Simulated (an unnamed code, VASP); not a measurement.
## One calculation of TiAl2, two programs

```xyz
6
Lattice="1.9555 -6.0378 0.0000 1.9555 6.0378 0.0000 0.0000 0.0000 3.9889" Properties=species:S:1:pos:R:3 pbc="T T T"
Ti    1.9555   -4.1461    0.0000
Ti    1.9555    4.1461    0.0000
Al    1.9555    0.0000    0.0000
Al    0.0000    0.0000    1.9945
Al    1.9555   -2.0812    1.9945
Al    1.9555    2.0812    1.9945
```

Alike in both runs: task electric field gradients; functional r2SCAN; k mesh 8 × 8 × 7; occupations fermi-dirac, width 0.05 eV; no spin polarisation.

|  | VASP | unnamed code |
| --- | --- | --- |
| version | VASP 6.6.1 | unnamed code |
| potentials or method | VASP PAW PBE potentials, release 64 (Ti_sv, Al) | PAW with the unnamed code's default frozen-core files, scalar-relativistic |
| plane-wave cutoff (eV) | 520 | 500 |
| valence electrons in the cell | 36 | 36 |

|  | VASP | unnamed code | unnamed code less VASP |
| --- | --- | --- | --- |
| pressure (GPa) | 0.1 | 0.1 | +0.02 |
| largest component of the traceless stress (GPa) | 0.20 | 0.20 | +0.002 |
| rms of the force components (eV/Å) | 0.013 | 0.014 | +0.0009 |
| Vzz of the field gradient on the site that differs most (V/Å²) | 16.0 | 18.2 | +2.21 |

Atom by atom the forces differ by 0.002 eV/Å (rms over components).

Caveats: the PAW data sets were made with another functional, which shifts forces and pressure a little (VASP).

Run times:

- unnamed code: 89 s of wall time on 2 threads of an Arm Neoverse N1, started by `dft run input.yaml --threads 2 --pin off --max-ram 6144MiB --backend cpu --events-out ev --progress --plain --runs-dir out`.

Each time is that of a single run on a shared host, so it is rough. A time includes anything else that the run computed. The unnamed code was a development build. These times show the scale of the cost.
